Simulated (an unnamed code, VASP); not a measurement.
One calculation of SiRu, two programs

```
Si Ru
1.0
     2.83567    0.00000    0.00000
     0.00000    2.83567    0.00000
     0.00000    0.00000    2.83567
Si Ru
1 1
Direct
  0.50000 0.50000 0.50000
  0.00000 0.00000 0.00000
```

Alike in both runs: task single point; functional PBEsol; k mesh 14 × 14 × 14; occupations gaussian, width 0.1 eV; no spin polarisation.

|  | VASP | unnamed code |
| --- | --- | --- |
| version | VASP 6.6.1 | unnamed code |
| potentials or method | VASP PAW PBE potentials, release 64 (Si, Ru_pv) | scalar-relativistic, plane waves, PAW |
| plane-wave cutoff (eV) | 520 | 420 |
| valence electrons in the cell | 18 | 20 |

|  | VASP | unnamed code | unnamed code less VASP |
| --- | --- | --- | --- |
| gap on the k mesh at the Fermi level (eV) | none | none | - |
| pressure (GPa) | 26.0 | 25.6 | -0.40 |

A gap of «none» marks a metal or a gap that the smearing closes. The functional is the same, so the differences come from potentials, cutoffs and numerics. The two sets of potentials don't hold the same shells in valence.

Caveats: so large a pressure means that the cell lies far from this level's equilibrium, or that cutoff or potentials fall short (VASP); the potentials were made for another functional, which shifts forces and pressure (VASP).

How long it took:

|  | VASP | unnamed code |
| --- | --- | --- |
| wall time | not given | 6.5 s |
| run on | 1 core | 1 thread |
| processor | Intel Xeon Platinum 8488C (Sapphire Rapids) | not recorded |
| launch command | `mpirun -np 1 vasp_std > vasp.out` | `dft run input.yaml --threads 1 --pin off --max-ram 1331MiB --backend cpu --events-out ev --progress --plain --runs-dir out` |

Each time is that of a single run on a host shared with other jobs, which can slow it. A run may also have computed things that aren't shown. The unnamed code was a development build. These times show the scale of the cost.
